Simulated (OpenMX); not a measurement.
# PbO (Litharge) (P1) in OpenMX: convergence with VNA

Aim: find how far VNA must go before the results for PbO (Litharge) settle, at PBE. This setting moves, with any that are tied to it; all else stays.

Everything below comes from runs of OpenMX 3.8.5. Logs are shortened: lines on timing, memory, paths and dates and some standing lists are left out, and cuts for length are marked.

## (1) The cell of the first run

The typed cell holds 4 atoms: a = 3.990 Å, b = 3.990 Å, c = 5.010 Å, α = 90.00°, β = 90.00°, γ = 90.00°.

The cell isn't the ideal one: atoms moved at random, drawn with an rms of 0.15 Å.

## (2) With VNA 1 3

Contents of PbO.dat:

```
System.CurrrentDirectory             ./
System.Name                          PbO
DATA.PATH                            ./DFT_DATA13
level.of.stdout                      1
level.of.fileout                     0
Species.Number                       2
<Definition.of.Atomic.Species
  Pb  Pb8.0-s3p2d2           Pb_PBE13
  O   O6.0-s2p2              O_PBE13
Definition.of.Atomic.Species>

Atoms.Number                         4
Atoms.SpeciesAndCoordinates.Unit     AU
<Atoms.SpeciesAndCoordinates
    1  Pb    3.8853808094    0.1149398703    7.2475630110   7.000  7.000
    2  Pb   -0.1350943097    3.8039336512    2.5643651352   7.000  7.000
    3  O     3.4792006195    3.7361414461    0.1094540899   3.000  3.000
    4  O    -0.1175788729    0.0644142818   -0.5892115979   3.000  3.000
Atoms.SpeciesAndCoordinates>

Atoms.UnitVectors.Unit               AU
<Atoms.UnitVectors
     7.5400072373    0.0000000000    0.0000000000
     0.0000000000    7.5400072373    0.0000000000
     0.0000000000    0.0000000000    9.4675278844
Atoms.UnitVectors>

scf.XcType                           GGA-PBE
scf.SpinPolarization                 off
scf.ElectronicTemperature            580.226
scf.energycutoff                     500.0
scf.maxIter                          100
scf.EigenvalueSolver                 band
scf.Kgrid                            5 5 5
scf.Mixing.Type                      rmm-diisk
scf.Init.Mixing.Weight               0.05
scf.Min.Mixing.Weight                0.001
scf.Max.Mixing.Weight                0.3
scf.Mixing.History                   25
scf.Mixing.StartPulay                8
scf.criterion                        1.0e-8
scf.stress.tensor                    on
MD.Type                              nomd
scf.BufferL.VNA                      1
scf.RadialF.VNA                      3
```

Potentials or basis: OpenMX 2013 PBE set, Pb8.0-s3p2d2, O6.0-s2p2, grid cutoff 500 Ry.

On the command line:

```sh
> openmx PbO.dat -nt 1 > PbO.std
```

PbO.out:

```text
Required cutoff energy (Ryd) for 3D-grids = 500.0000
      Used cutoff energy (Ryd) for 3D-grids = 506.2252, 506.2252, 539.5387
  Num. of grids of a-, b-, and c-axes = 54, 54, 70

  Num.Grid1.    54
  Num.Grid2.    54
  Num.Grid3.    70

  Cell_Volume =    538.245141544891 (Bohr^3)
  GridVol     =      0.002636905455 (Bohr^3)
  Cell vectors (bohr) of the grid cell (gtv)
    gtv_a =  0.139629763654,  0.000000000000,  0.000000000000
    gtv_b =  0.000000000000,  0.139629763654,  0.000000000000
    gtv_c =  0.000000000000,  0.000000000000,  0.135250398349
    |gtv_a| =  0.139629763654
    |gtv_b| =  0.139629763654
    |gtv_c| =  0.135250398349

***********************************************************

***********************************************************
                  SCF history at MD= 1
***********************************************************

   SCF=   1  NormRD=  1.000000000000  Uele= -25.098836198419
   SCF=   2  NormRD=  4.723525805523  Uele= -24.830728151473
   SCF=   3  NormRD=  4.692114451970  Uele= -24.822837910871
   SCF=   4  NormRD=  2.243030596694  Uele= -24.256316879714
   SCF=   5  NormRD=  0.908194460781  Uele= -23.970928366431
   SCF=   6  NormRD=  0.682377936166  Uele= -23.949401800704
   SCF=   7  NormRD=  0.463992806147  Uele= -24.003404963161
   SCF=   8  NormRD=  0.317189626040  Uele= -24.030660705253
   SCF=   9  NormRD=  0.025383176940  Uele= -24.050096384987
   SCF=  10  NormRD=  0.044776552525  Uele= -24.049100664253
   SCF=  11  NormRD=  0.005190878740  Uele= -24.044117482512
   SCF=  12  NormRD=  0.009176899257  Uele= -24.040914959901
   SCF=  13  NormRD=  0.000493634461  Uele= -24.041944349875
   SCF=  14  NormRD=  0.000245225106  Uele= -24.041807490324
   SCF=  15  NormRD=  0.000015778950  Uele= -24.041846195693
   SCF=  16  NormRD=  0.000002461331  Uele= -24.041846134057
   SCF=  17  NormRD=  0.000000637860  Uele= -24.041847129627
   SCF=  18  NormRD=  0.000000137428  Uele= -24.041847103230
   SCF=  19  NormRD=  0.000000015971  Uele= -24.041847086667
   SCF=  20  NormRD=  0.000000002078  Uele= -24.041847088028

***********************************************************
        Total energy (Hartree) at MD = 1
***********************************************************

  Uele.        -24.041847088028

  Ukin.         94.426481794019
  UH0.       -2101.258031806089
  UH1.           0.078568380059
  Una.         -72.431086391189
  Unl.         -15.799733724182
  Uxc0.        -17.929504618973
  Uxc1.        -17.929504618973
  Ucore.      1968.636235657131
  Uhub.          0.000000000000
  Ucs.           0.000000000000
  Uzs.           0.000000000000
  Uzo.           0.000000000000
  Uef.           0.000000000000
  UvdW           0.000000000000
  Utot.       -162.206575328197

  Note:

  Utot = Ukin+UH0+UH1+Una+Unl+Uxc0+Uxc1+Ucore+Uhub+Ucs+Uzs+Uzo+Uef+UvdW

  Uene:   band energy
  Ukin:   kinetic energy
  UH0:    electric part of screened Coulomb energy
  UH1:    difference electron-electron Coulomb energy
  Una:    neutral atom potential energy
  Unl:    non-local potential energy
  Uxc0:   exchange-correlation energy for alpha spin
  Uxc1:   exchange-correlation energy for beta spin
  Ucore:  core-core Coulomb energy
  Uhub:   LDA+U energy
  Ucs:    constraint energy for spin orientation
  Uzs:    Zeeman term for spin magnetic moment
  Uzo:    Zeeman term for orbital magnetic moment
  Uef:    electric energy by electric field
  UvdW:   semi-empirical vdW energy

  (see also PRB 72, 045121(2005) for the energy contributions)

  Chemical potential (Hartree)      -0.173146528978

***********************************************************
           Eigenvalues (Hartree) of SCF KS-eq.
***********************************************************

   Chemical Potential (Hatree) =  -0.17314652897767
   Number of States            =  39.99999999999996
   Eigenvalues
              Up-spin           Down-spin

   kloop=0
   k1=  -0.40000 k2=  -0.40000 k3=  -0.40000

    1   -0.85475683386830  -0.85475683386830
    2   -0.84614039577780  -0.84614039577780
    3   -0.79102900618224  -0.79102900618224
    4   -0.78941819494744  -0.78941819494744
    5   -0.78784205336807  -0.78784205336807
    6   -0.78583966750423  -0.78583966750423
[... 49 lines left out ...]
   25    0.05913384236252   0.05913384236252
   26    0.08353791055236   0.08353791055236
   [... 28 higher levels ...]

   [... 60 further k-points ...]

   kloop=62
   k1=   0.00000 k2=  -0.00000 k3=   0.00000

    1   -0.86480283409392  -0.86480283409392
    2   -0.84577447989260  -0.84577447989260
    3   -0.79052554701382  -0.79052554701382
    4   -0.79030154391842  -0.79030154391842
    5   -0.78907351054257  -0.78907351054257
    6   -0.78889749424435  -0.78889749424435
[... 18 lines left out ...]
   25    0.03967033659798   0.03967033659798
   26    0.06683156491657   0.06683156491657
   [... 28 higher levels ...]

***********************************************************
                   Mulliken populations
***********************************************************

  Total spin moment (muB)   0.000000000

                    Up spin      Down spin     Sum           Diff
      1   Pb      6.749430833  6.749430833  13.498861666   0.000000000
      2   Pb      6.690508324  6.690508324  13.381016648   0.000000000
      3    O      3.280352996  3.280352996   6.560705992   0.000000000
      4    O      3.279707847  3.279707847   6.559415693   0.000000000

 Sum of MulP: up   =    20.00000 down          =    20.00000
              total=    40.00000 ideal(neutral)=    40.00000

  Decomposed Mulliken populations

    1   Pb          Up spin      Down spin     Sum           Diff
            multiple
  s           0    0.935695655  0.935695655   1.871391309   0.000000000
   sum over m      0.935695655  0.935695655   1.871391309   0.000000000
  s           1   -0.000629721 -0.000629721  -0.001259443   0.000000000
   sum over m     -0.000629721 -0.000629721  -0.001259443   0.000000000
  s           2   -0.001297011 -0.001297011  -0.002594023   0.000000000
   sum over m     -0.001297011 -0.001297011  -0.002594023   0.000000000
   sum over m+mul  0.933768922  0.933768922   1.867537843   0.000000000
  px          0    0.230384216  0.230384216   0.460768432   0.000000000
  py          0    0.220881928  0.220881928   0.441763855   0.000000000
  pz          0    0.307755280  0.307755280   0.615510560   0.000000000
   sum over m      0.759021424  0.759021424   1.518042847   0.000000000
  px          1    0.007278085  0.007278085   0.014556171   0.000000000
  py          1    0.004055964  0.004055964   0.008111929   0.000000000
  pz          1    0.008505228  0.008505228   0.017010456   0.000000000
[... 68 lines left out ...]
   sum over m      0.973232831  0.973232831   1.946465662   0.000000000
  s           1   -0.012357149 -0.012357149  -0.024714298   0.000000000
   sum over m     -0.012357149 -0.012357149  -0.024714298   0.000000000
   sum over m+mul  0.960875682  0.960875682   1.921751364   0.000000000
  px          0    0.741520115  0.741520115   1.483040230   0.000000000
  py          0    0.807593416  0.807593416   1.615186832   0.000000000
  pz          0    0.768969724  0.768969724   1.537939449   0.000000000
   sum over m      2.318083255  2.318083255   4.636166511   0.000000000
  px          1    0.003713185  0.003713185   0.007426370   0.000000000
  py          1   -0.000344939 -0.000344939  -0.000689878   0.000000000
  pz          1   -0.002619336 -0.002619336  -0.005238673   0.000000000
   sum over m      0.000748910  0.000748910   0.001497819   0.000000000
   sum over m+mul  2.318832165  2.318832165   4.637664330   0.000000000

***********************************************************
       xyz-coordinates (Ang) and forces (Hartree/Bohr)
***********************************************************

<coordinates.forces
  4
    1    Pb     2.05606   0.06082   3.83525  -0.041021501225 -0.006498048695 -0.046067033709
    2    Pb    -0.07149   2.01296   1.35700  -0.001502491422  0.001225436209 -0.018493926244
    3     O     1.84111   1.97708   0.05792   0.012508681232  0.009563836928  0.008640592662
    4     O    -0.06222   0.03409  -0.31180   0.029852400951 -0.004243043073  0.055884168950
coordinates.forces>

***********************************************************
       Fractional coordinates of the final structure
***********************************************************

     1     Pb     0.51530200000064   0.01524399999663   0.76551799999893
     2     Pb     0.98208299999611   0.50449999999763   0.27085899999570
     3      O     0.46143199999711   0.49550899999373   0.01156100000301
     4      O     0.98440599999449   0.00854299999625   0.93776499999848
```

Run time: 2.3 min. Hardware: 1 thread of Arm Neoverse V2, shared host; peak memory 1.6 GiB.

What came out:

```yaml
Free_energy: -4413.8658 eV
Pressure: 8.3 GPa
Largest_force: 3.265 eV/Å
Band_gap_on_the_k_mesh: 1.02 eV, indirect (least direct gap 1.77 eV)
Mulliken_charges: Pb +0.50, +0.62; O -0.56 e
```

## (3) With VNA 2 4

PbO.dat, as its differences from that of step 2:

```diff
@@ -43,3 +43,3 @@
 MD.Type                              nomd
-scf.BufferL.VNA                      1
-scf.RadialF.VNA                      3
+scf.BufferL.VNA                      2
+scf.RadialF.VNA                      4
```

Potentials or basis: OpenMX 2013 PBE set, Pb8.0-s3p2d2, O6.0-s2p2, grid cutoff 500 Ry.

On the command line:

```sh
> openmx PbO.dat -nt 1 > PbO.std
```

It took 2.2 min on 1 thread of Arm Neoverse V2, shared host; peak memory 1.6 GiB.

What came out:

| Item | Value |
| --- | --- |
| Free energy | -4414.1929 eV |
| Pressure | 7.5 GPa |
| Largest force | 3.200 eV/Å |
| Band gap on the k mesh | 1.09 eV, indirect (least direct gap 1.90 eV) |
| Mulliken charges | Pb +0.44, +0.56; O -0.50 e |

## (4) With VNA 3 6

PbO.dat, as its differences from that of step 3:

```diff
@@ -43,3 +43,3 @@
 MD.Type                              nomd
-scf.BufferL.VNA                      2
-scf.RadialF.VNA                      4
+scf.BufferL.VNA                      3
+scf.RadialF.VNA                      6
```

On the command line:

```sh
> openmx PbO.dat -nt 1 > PbO.std
```

Wall time 2 min (1 thread of Arm Neoverse V2, shared host); peak memory 1.6 GiB.

Results:

| Quantity | Value |
| --- | --- |
| Free energy | -4414.3763 eV |
| Pressure | 7.0 GPa |
| Largest force | 3.370 eV/Å |
| Band gap on the k mesh | 1.06 eV, indirect (least direct gap 1.91 eV) |
| Mulliken charges | Pb +0.43, +0.55; O -0.49 e |

## (5) With VNA 4 8

PbO.dat, as its differences from that of step 4:

```diff
@@ -43,3 +43,3 @@
 MD.Type                              nomd
-scf.BufferL.VNA                      3
-scf.RadialF.VNA                      6
+scf.BufferL.VNA                      4
+scf.RadialF.VNA                      8
```

On the command line:

```sh
> openmx PbO.dat -nt 1 > PbO.std
```

Run time: 2.4 min. Hardware: 1 thread of Arm Neoverse V2, shared host; peak memory 1.6 GiB.

Results:

```
Free energy            : -4414.3652 eV
Pressure               : 7.1 GPa
Largest force          : 3.412 eV/Å
Band gap on the k mesh : 1.04 eV, indirect (least direct gap 1.91 eV)
Mulliken charges       : Pb +0.43, +0.55; O -0.49 e
```

## (6) With VNA 5 10

PbO.dat, as its differences from that of step 5:

```diff
@@ -43,3 +43,3 @@
 MD.Type                              nomd
-scf.BufferL.VNA                      4
-scf.RadialF.VNA                      8
+scf.BufferL.VNA                      5
+scf.RadialF.VNA                      10
```

Potentials or basis: OpenMX 2013 PBE set, Pb8.0-s3p2d2, O6.0-s2p2, grid cutoff 500 Ry.

On the command line:

```sh
> openmx PbO.dat -nt 1 > PbO.std
```

Run time: 2.2 min. Hardware: 1 thread of Arm Neoverse V2, shared host; peak memory 1.7 GiB.

What came out:

| Property | Result |
| --- | --- |
| Free energy | -4414.3353 eV |
| Pressure | 7.3 GPa |
| Largest force | 3.338 eV/Å |
| Band gap on the k mesh | 1.05 eV, indirect (least direct gap 1.87 eV) |
| Mulliken charges | Pb +0.43, +0.55; O -0.49 e |

## (7) With VNA 6 12

PbO.dat, as its differences from that of step 6:

```diff
@@ -43,3 +43,3 @@
 MD.Type                              nomd
-scf.BufferL.VNA                      5
-scf.RadialF.VNA                      10
+scf.BufferL.VNA                      6
+scf.RadialF.VNA                      12
```

On the command line:

```sh
> openmx PbO.dat -nt 1 > PbO.std
```

Wall time 2.4 min (1 thread of Arm Neoverse V2, shared host); peak memory 1.7 GiB.

Results:

| Property | Result |
| --- | --- |
| Free energy | -4414.3397 eV |
| Pressure | 7.3 GPa |
| Largest force | 3.321 eV/Å |
| Band gap on the k mesh | 1.05 eV, indirect (least direct gap 1.87 eV) |
| Mulliken charges | Pb +0.43, +0.55; O -0.48, -0.49 e |

## (8) With VNA 6 16

PbO.dat, as its differences from that of step 7:

```diff
@@ -44,2 +44,2 @@
 scf.BufferL.VNA                      6
-scf.RadialF.VNA                      12
+scf.RadialF.VNA                      16
```

On the command line:

```sh
> openmx PbO.dat -nt 1 > PbO.std
```

Run time: 2.4 min. Hardware: 1 thread of Arm Neoverse V2, shared host; peak memory 1.8 GiB.

It converged, with:

| Property | Result |
| --- | --- |
| Free energy | -4414.3415 eV |
| Pressure | 7.3 GPa |
| Largest force | 3.321 eV/Å |
| Band gap on the k mesh | 1.05 eV, indirect (least direct gap 1.87 eV) |
| Mulliken charges | Pb +0.43, +0.55; O -0.48, -0.49 e |

## (9) Result

```
 VNA  energy less the tightest run, at zero smearing (meV/atom)  pressure (GPa)  largest force (eV/Å)  gap on the mesh (eV)  SCF cycles  CPU time (s)  peak memory (GiB)
 1 3                                                     118.93            8.30                 3.265                 1.021          20           140                1.6
 2 4                                                      37.16            7.53                 3.200                 1.093          20           130                1.6
 3 6                                                      -8.70            6.97                 3.370                 1.057          16           120                1.6
 4 8                                                      -5.92            7.12                 3.412                 1.041          20           140                1.6
5 10                                                       1.55            7.28                 3.338                 1.049          20           130                1.7
6 12                                                       0.44            7.28                 3.321                 1.049          20           140                1.7
6 16                                                       0.00            7.27                 3.321                 1.049          20           140                1.8
```

Against the tightest run, the energy stays within 1 meV/atom from 6 12 on; the pressure stays within 0.1 GPa from 5 10 on; the largest force stays within 0.005 eV/Å from 6 12 on; the gap on the mesh stays within 0.01 eV from 3 6 on. The tightest run that finished is the yardstick and may itself not be fully converged.

Caveats: spin-orbit coupling is left out, which as a rule narrows the gap of such compounds by several tenths of an eV; an odd mesh through Γ misses points on the zone boundary, where band edges often lie; the basis of atomic orbitals isn't converged, which shifts pressures, moduli and gaps.
